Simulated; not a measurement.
Clean, relaxed (010) surface of SnS, space group Cmcm (No. 63) (top face towards +c; atoms held fixed, by place in the list: 1, 2, 3, 4):

```xyz
8
Lattice="4.1182 0.0000 0.0000 0.0000 4.1191 0.0000 0.0000 0.0000 25.7864" Properties=species:S:1:pos:R:3 pbc="T T T"
Sn    2.0591    1.0298    8.5000
S     0.0000    3.0893    8.7766
S     2.0591    1.0298   11.1001
Sn    0.0000    3.0893   11.3766
Sn    0.0000    1.0298   14.3913
S     2.0591    3.0893   14.6676
S     0.0000    1.0298   16.9850
Sn    2.0591    3.0893   17.2528
```

Level of theory: DFT PBE, scalar-relativistic, plane waves, PAW. Plane waves to 420 eV, a k mesh through Γ of 7×7×1 on the computed 8-atom cell and Gaussian smearing (0.05 eV); no spin polarisation. The cell repeats along c with a dipole correction in the vacuum.

With the adsorbate the run is spin-polarised, so any moments that the slab's own atoms take up count into E_ads.

Ag (atom) is adsorbed on the top face, one adsorbate per 17.0 Å², and relaxed from 3 starting sites (fractions of a and b). The adsorption energy is E(slab + adsorbate) − E(slab) − E(free adsorbate, spin-polarised where open-shell). Heights count from the highest slab atom after relaxation. Δp counts per cell along +c. Bonded neighbours lie within 1.25 times the sum of covalent radii (1.35 for H) and, on that scale, within 12 % of the closest. With the adsorbate the cell is lengthened along c to keep the vacuum.

```json
{"start": "top (Sn) at (0.50, 0.75)", "ends at": "(0.50, 0.75), 1 bonded neighbour (Sn)", "E_ads (eV)": "-0.94", "height (Å)": "2.80", "shortest contact": "Ag–Sn 2.80 Å", "Δp (e·Å)": "-0.011"}
{"start": "hollow (S-S) at (0.50, 0.25)", "ends at": "(0.50, 0.25), 2 bonded neighbours (Sn)", "E_ads (eV)": "-0.91", "height (Å)": "2.13", "shortest contact": "Ag–Sn 2.96 Å", "Δp (e·Å)": "-0.006"}
{"start": "bridge (Sn-S) at (0.75, 0.00)", "ends at": "(0.81, 0.05), 2 bonded neighbours (S and Sn)", "E_ads (eV)": "-0.99", "height (Å)": "2.13", "shortest contact": "Ag–S 2.69 Å", "Δp (e·Å)": "-0.030"}
```

Among the sites tried, the lowest end comes from the bridge (Sn-S) at (0.75, 0.00) start; other sites may lie lower.

Each end is the local minimum or symmetric point that its start leads to.

The reference crystal is a form of SnS, which isn't its usual structure.

Wall times, where recorded: PBE cell relaxation (4 atoms), 22 s on 4 threads of Intel Xeon Platinum 8259CL (Skylake/Cascade Lake); PBE single point, 40 s on one thread (processor not recorded); PBE relaxation (4 runs, 8 to 9 atoms), 25 s to 11 min each on 2 threads of Intel Xeon 6975P-C (Granite Rapids). Launch command of the longest: `dft run input.yaml --threads 2 --pin off --max-ram 5120MiB --backend cpu --events-out ev --progress --plain --runs-dir out`. This isn't a like-for-like benchmark. Some hosts were shared, so the times are rough. The program was a development build.
